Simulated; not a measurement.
## Ti$_{2}$O: a faulty run and its cure

Someone meant to compute Ti$_{2}$O with PBEsol, plane waves and PAW and wrote this input.

```yaml
crystal:
  lattice:
    - [2.9193980238, 0.0, 0.0]
    - [-1.4596990119, 2.5282728524, 0.0]
    - [0.0, 0.0, 4.713]
  atoms:
    - { symbol: Ti, position: [0.6666666667, 0.3333333333, 0.27874] }
    - { symbol: Ti, position: [0.3333333333, 0.6666666667, 0.72126] }
    - { symbol: O, position: [0.0, 0.0, 0.0] }
basis:
  ecutwfc: 420
kpoints:
  mp_grid: { grid: [18, 18, 10] }
hamiltonian:
  xc: pbesol
scf:
  occupations: { method: gaussian, width: 0.1 }
  max_iter: 2
  convergence: { accept_max_iter: true }
  initial_density: { chi_scale: 0, normalization: atom }
output:
  forces: true
  stress: true
  eigenvalues: true
```

Command:

```bash
dft run input.yaml --threads 1 --pin off --max-ram 2560MiB --backend cpu --events-out ev --progress --plain --runs-dir out
```

Output, shortened (HF is the Harris–Foulkes energy, dr2 the density residual in eV):

```text
Warning: output.stress: scf.convergence.accept_max_iter lets an SCF close with its threshold on dr2 unmet. What such a close leaves in the stress no threshold then bounds, and a free energy that looks settled does not show it. To mend it, remove scf.convergence.accept_max_iter
Pseudopotential: Ti, paw, valence charge 12, recommended cutoff 420 eV (normal)
Pseudopotential: O, paw, valence charge 6, recommended cutoff 420 eV (normal)
Crystal: 3 atoms, lattice volume = 34.787 Å³
Basis set: ecut = 420 eV, 687 PW (Γ), exchange–correlation on 40×40×64 points (8 copies of the dense FFT grid, shifted against one another)
Bands: 19, of which v1, the nominal top of the filled ones, is band 15 counted from 1 (14 counted from 0)
Symmetry: 12 space group operations
Space group: P-3m1 (ITA 164), of the structure as read, at distance tolerance 3.3e-5 Å
k-points: 330 of 3240
PAW frozen core: Ti, regenerated for the run's functional, and the local potential with it (the file was generated under x = pbe(κ = 0.804, μ = 0.2195), c = pbe(β = 0.0667))
PAW frozen core: O, regenerated for the run's functional, and the local potential with it (the file was generated under x = pbe(κ = 0.804, μ = 0.2195), c = pbe(β = 0.0667))
Initial density: superposition of atomic densities
SCF iter   1: HF=-5513.123687 eV  Δρ=1.13e-1  dr2=4.85e0
SCF iter   2: F=-5511.268911 eV  HF=-5512.034029 eV  Δρ=4.86e-2  dr2=1.07e0
stopped at the declared iteration budget: scf.max_iter = 2 spent with dr2 = 1.1e0 eV against the standard gate 1.0e-7 eV (scf.convergence.accept_max_iter; the run is reported unconverged — every observable carries the unconverged density's error)
SCF 1 stopped at its iteration budget after 2 iterations (unconverged): F = -5511.268911 eV  dr2 = 1.07e0
SCF stopped at the declared iteration budget after 2 iterations (unconverged)
Free energy (F): -5511.268911 eV
E sigma→0 (E₀):  -5511.266998 eV
Entropy (-TS):   -0.003824 eV (-1.275 meV/atom)
Fermi energy:    16.250584 eV
--- Forces (eV/Å), atoms counted from 1 ---
  atom   1  Ti    -0.00000000     0.00000000    -0.94117801
  atom   2  Ti     0.00000000    -0.00000000     0.94117801
  atom   3  O      0.00000000     0.00000000     0.00000000
--- Stress (GPa, compression-positive) ---
        5.148872       0.000000      -0.000000
        0.000000       5.148872       0.000000
       -0.000000       0.000000      10.176417
  P = ⅓ Tr σ = 6.8247 GPa (68.247 kbar)
```

**Question.** Why did this happen?

**Answer.** The fault is an unconverged density accepted at the iteration limit. The numbers come from a density that isn't self-consistent. The cure is a higher limit and no acceptance.

Fix (which also takes the starting density of the reference run):

```diff
 scf:
-  max_iter: 2
-  convergence: { accept_max_iter: true }
-  initial_density: { chi_scale: 0, normalization: atom }
```

Result of the mended run: a pressure of 4.43 GPa, no gap.

The mended run took 28 s on 1 thread of Intel(R) Xeon(R) Processor @ 2.50GHz (Skylake/Cascade Lake), on a shared host, peak memory 0.47 GiB.